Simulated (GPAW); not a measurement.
## NiPt3: band structure with PBEsol

Crystal: NiPt3.

```
CELL_PARAMETERS angstrom
3.85504 0.00000 0.00000
0.00000 3.85504 0.00000
0.00000 0.00000 3.85504
ATOMIC_POSITIONS crystal
Pt 0.50000 0.50000 0.00000
Pt 0.50000 0.00000 0.50000
Pt 0.00000 0.50000 0.50000
Ni 0.00000 0.00000 0.00000
```

The cell comes from a database or a generator and needn't be the stable form of this composition.

| Item | Value |
| --- | --- |
| Program | GPAW 26.7.0 |
| Task | band structure |
| Functional | PBEsol |
| Potentials or basis | PAW data sets generated in the run's folder for this functional |
| Cutoff | 600 eV |
| Basis | pw |
| k mesh | 7 × 7 × 7 |
| Occupations | fermi-dirac, width 0.05 eV |
| Spin | collinear spin, ferromagnetic start, spin-orbit coupling |
| Starting moments | [0.0, 0.0, 0.0, 1.0] μB |
| Maxiter | 150 |
| Band path | GXMGRX,MR |
| Band points | 100 |
| spin axis theta (degrees) | 0 |
| spin axis phi (degrees) | 0 |
| Soc after scf | second variation |

```
Pressure                : -5.9 GPa
Band gap along the path : none (metal or under the smearing width)
Net moment              : 0.93 μB per cell
Site moments            : Pt +0.11; Ni +0.65 μB
```

Levels at the corners of the path, in eV from the Fermi level:
| point | band 61 | band 62 | band 63 | band 64 | band 65 | band 66 | band 67 | band 68 |
| --- | --- | --- | --- | --- | --- | --- | --- | --- |
| Γ | 0.59 | 0.62 | 1.03 | 1.04 | 1.05 | 1.07 | 1.55 | 1.56 |
| X | -0.89 | -0.59 | -0.55 | -0.52 | -0.27 | 0.26 | 0.64 | 0.72 |
| M | -1.25 | -1.12 | -0.92 | -0.89 | 0.58 | 1.07 | 1.49 | 1.72 |
| Γ | 0.59 | 0.62 | 1.03 | 1.04 | 1.05 | 1.07 | 1.55 | 1.56 |
| R | -0.13 | -0.09 | -0.09 | -0.02 | 0.05 | 0.07 | 0.18 | 0.18 |
| X | -0.89 | -0.59 | -0.55 | -0.52 | -0.27 | 0.26 | 0.64 | 0.72 |
| M | -1.25 | -1.12 | -0.92 | -0.89 | 0.58 | 1.07 | 1.49 | 1.72 |
| R | -0.13 | -0.09 | -0.09 | -0.02 | 0.05 | 0.07 | 0.18 | 0.18 |

Wall time 7 min on 1 thread of Intel(R) Xeon(R) Platinum 8259CL CPU @ 2.50GHz (Skylake/Cascade Lake), with other jobs on the host, peak memory 0.99 GiB.

Caveat: the stock nickel data set gives pressures a few GPa off other programs; spin-orbit coupling was added after a scalar SCF, so levels and gaps hold it while energy, forces, pressure and moments don't; this program's spin-orbit splittings come out too wide for heavy elements.
